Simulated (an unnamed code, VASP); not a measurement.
## Two plane-wave programs on LiBr

```
Li Br
1.0
     3.45234    0.00000    0.00000
     0.00000    3.45234    0.00000
     0.00000    0.00000    3.45234
Li Br
1 1
Direct
  0.00000 0.00000 0.00000
  0.50000 0.50000 0.50000
```

Alike in both runs: task single point; functional PBEsol; k mesh 6 × 6 × 6; occupations gaussian, width 0.1 eV; no spin polarisation.

|  | VASP | unnamed code |
| --- | --- | --- |
| version | VASP 6.6.1 | unnamed code |
| potentials or method | VASP PAW PBE potentials, release 64 (Li_sv, Br) | scalar-relativistic, plane waves, PAW |
| plane-wave cutoff (eV) | 520 | 420 |
| valence electrons in the cell | 10 | 10 |

The unnamed code gave:

```
gap on the k mesh at the Fermi level (eV) : 3.08
least direct gap on the mesh (eV)         : 3.70
```

Task: Which values does VASP return?

Result: gap on the k mesh at the Fermi level (eV): 3.09; least direct gap on the mesh (eV): 3.71.

 A k mesh can miss the band edges.

How long it took:

|  | VASP | unnamed code |
| --- | --- | --- |
| wall time | not given | 1.7 s |
| run on | 1 core | 1 thread |
| processor | Intel Xeon Platinum 8259CL (Skylake/Cascade Lake) | not recorded |
| launch command | `mpirun -np 1 vasp_std > vasp.out` | `dft run input.yaml --threads 1 --pin off --max-ram 1331MiB --backend cpu --events-out ev --progress --plain --runs-dir out` |

Each run was timed once on a host shared with other jobs, which can slow it. A run may also have computed things that aren't shown. The unnamed code was a development build. These times show the scale of the cost.
